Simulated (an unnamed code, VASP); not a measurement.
**SnS: VASP beside the unnamed code**

INCAR

```
SYSTEM = SnS
  PREC = Accurate
  ENCUT = 520
  EDIFF = 1E-7
  ISMEAR = -1
  SIGMA = 0.05
  LREAL = .FALSE.
  LASPH = .TRUE.
  NELM = 60
  ALGO = Normal
  ISIF = 2
  LWAVE = .FALSE.
  LCHARG = .FALSE.
  GGA = PE
  NBANDS = 28
```

File KPOINTS:

```
regular mesh
0
G
  7 7 7
  0 0 0
```

Contents of POSCAR:

```
SnS
1.0
    2.1146769937     -5.8525776007      0.0000000000
    2.1146769937      5.8525776007      0.0000000000
    0.0000000000      0.0000000000      4.2589227593
Sn S
2 2
Direct
    0.1200000000      0.8800000000      0.7500000000
    0.8800000000      0.1200000000      0.2500000000
    0.3490000000      0.6510000000      0.7500000000
    0.6510000000      0.3490000000      0.2500000000
```

The input input.yaml:

```yaml
crystal:
  lattice:
    - [2.1146769937, -5.8525776007, 0.0]
    - [2.1146769937, 5.8525776007, 0.0]
    - [0.0, 0.0, 4.2589227593]
  atoms:
    - { symbol: Sn, position: [0.12, 0.88, 0.75] }
    - { symbol: Sn, position: [0.88, 0.12, 0.25] }
    - { symbol: S, position: [0.349, 0.651, 0.75] }
    - { symbol: S, position: [0.651, 0.349, 0.25] }
hamiltonian:
  xc: pbe
  pseudopotentials: { kind: paw }
kpoints:
  mp_grid: { grid: [7, 7, 7] }
scf:
  occupations: { method: fermi_dirac, width: 0.05 }
output:
  forces: true
  stress: true
  eigenvalues: true
```

Change from the starting cell: volume scaled by 1.06.

Alike in both runs: task single point; functional PBE; k mesh 7 × 7 × 7; occupations fermi-dirac, width 0.05 eV; no spin polarisation.

|  | VASP | unnamed code |
| --- | --- | --- |
| version | VASP 6.6.1 | unnamed code |
| potentials or method | VASP PAW PBE potentials, release 64 (Sn_d, S) | unnamed-code PAW |
| plane-wave cutoff (eV) | 520 | 420 |
| valence electrons in the cell | 40 | 40 |

```tsv
	VASP	unnamed code	unnamed code less VASP
gap on the k mesh at the Fermi level (eV)	1.00	1.00	+0.001
least direct gap on the mesh (eV)	1.07	1.07	-0.001
pressure (GPa)	-4.0	-4.0	+0.05
largest component of the traceless stress (GPa)	0.62	0.64	+0.021
rms of the force components (eV/Å)	0.303	0.303	+0.0001
```

Atom by atom the forces differ by 0.001 eV/Å (rms over components).

Caveats: spin-orbit coupling is left out, which moves the levels of the heavy elements; the cell was measured hot, at 905 K; an odd mesh through Γ misses points on the zone boundary, where band edges often lie (VASP); odd divisions of the mesh miss points on the zone boundary, where band edges often lie, so the gap on the mesh can be too wide (unnamed code).

How long it took:

- unnamed code: 7 s of wall time on 1 thread of an Intel Xeon at 2.3 GHz, started by `dft run input.yaml --threads 1 --pin off --max-ram 3584MiB --backend cpu --events-out ev --progress --plain --runs-dir out`.

Each time is that of a single run on a shared host, so it is rough. A run may also have computed things that aren't shown. The unnamed code was a development build. These times show the scale of the cost.
